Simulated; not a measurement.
Input and command of a calculation (plane waves; scalar-relativistic PAW potentials unless the input names others):

```yaml
crystal:
  lattice:
    - [3.50568548, 0.0, 0.0]
    - [0.0, 3.50568548, 0.0]
    - [0.0, 0.0, 3.50568548]
  atoms:
    - { symbol: Ca, position: [0.0, 0.0, 0.0] }
    - { symbol: Pd, position: [0.5, 0.5, 0.5] }
basis:
  ecutwfc: 420
kpoints:
  mp_grid: { grid: [1, 1, 1] }
hamiltonian:
  xc: pbesol
scf:
  occupations: { method: gaussian, width: 0.15 }
  max_iter: 80
output:
  forces: true
  eigenvalues: true
  stress: true
```

```bash
dft run input.yaml --threads 1 --pin off --max-ram 1228MiB --backend cpu --events-out ev --progress --plain --runs-dir out
```

Abridged log:
```
Basis set: ecut = 420 eV, 847 PW (Γ), exchange–correlation on 48×48×48 points (8 copies of the dense FFT grid, shifted against one another)
Bands: 18, of which v1, the nominal top of the filled ones, is band 14 counted from 1 (13 counted from 0)
Symmetry: 48 space group operations
k-points: 1
SCF iter   1: F=—  HF=-8707.955193 eV  |F-HF|=—  |Δ(HF+E_count)|=         —  Δρ=3.37e-2  dr2=8.66e-2  ethr=1.77e-3  ⟨swp⟩=5.0  Hψ=81  notcnv=0
SCF iter   2: F=—  HF=-8707.939505 eV  |F-HF|=—  |Δ(HF+E_count)|=   1.57e-2  Δρ=1.64e-2  dr2=2.08e-2  ethr=3.09e-4  ⟨swp⟩=2.0  Hψ=28  notcnv=0
SCF iter   3: F=—  HF=-8707.938057 eV  |F-HF|=—  |Δ(HF+E_count)|=   1.45e-3  Δρ=6.24e-3  dr2=8.97e-3  ethr=7.41e-5  ⟨swp⟩=3.0  Hψ=31  notcnv=0
SCF iter   4: F=—  HF=-8707.936689 eV  |F-HF|=—  |Δ(HF+E_count)|=   1.37e-3  Δρ=5.68e-4  dr2=7.22e-5  ethr=3.20e-5  ⟨swp⟩=2.0  Hψ=23  notcnv=0
SCF iter   5: F=—  HF=-8707.936725 eV  |F-HF|=—  |Δ(HF+E_count)|=   3.53e-5  Δρ=1.21e-4  dr2=4.38e-6  ethr=2.58e-7  ⟨swp⟩=3.0  Hψ=28  notcnv=0
SCF iter   6: F=-8707.936727 eV  HF=-8707.936727 eV  |F-HF|=1.94e-8  |Δ(HF+E_count)|=   2.31e-6  Δρ=1.40e-5  dr2=7.81e-8  ethr=3.57e-10  ⟨swp⟩=3.0  Hψ=65  notcnv=0
SCF 1 converged in 6 iterations: F = -8707.936727 eV  dr2 = 7.81e-8
SCF converged after 6 iterations
Free energy (F): -8707.936727 eV
Harris-Foulkes:  -8707.936727 eV  (|F-HF|=1.94e-8)
Internal energy: -8707.936727 eV  (E = F + TS)
E sigma→0 (E₀):  -8707.936727 eV
Fermi energy:    12.164783 eV
--- Forces (eV/Å), atoms counted from 1 ---
  atom   1  Ca     0.00000000     0.00000000     0.00000000
  atom   2  Pd     0.00000000     0.00000000     0.00000000
--- Stress (GPa, compression-positive) ---
      -21.140845       0.000000       0.000000
        0.000000     -21.140845       0.000000
        0.000000       0.000000     -21.140845
  P = ⅓ Tr σ = -21.1408 GPa (-211.408 kbar)
```

What should be changed?

The fault is one k-point for a small cell (kpoints.mp_grid.grid: [14, 14, 14] → [1, 1, 1], the first being the value of the sound run). Setting it back cures it. The run converged all the same, with an energy at zero smearing 3.2 eV/atom below the reference's, pressure -21.14 GPa, largest force 0.000 eV/Å, gap on the mesh 4.87 eV, so convergence alone doesn't show that an input is right. A reference run from the same start on usual settings converged with pressure -1.97 GPa, largest force 0.000 eV/Å, no gap on the mesh.

Time and hardware: of two timed runs behind this (inputs of 2 atoms), the shorter needed 0.48 s of wall time and the longer 4.3 s, on one thread (processor not recorded). Of these: PBEsol single point, 4.3 s. The program was a development build.
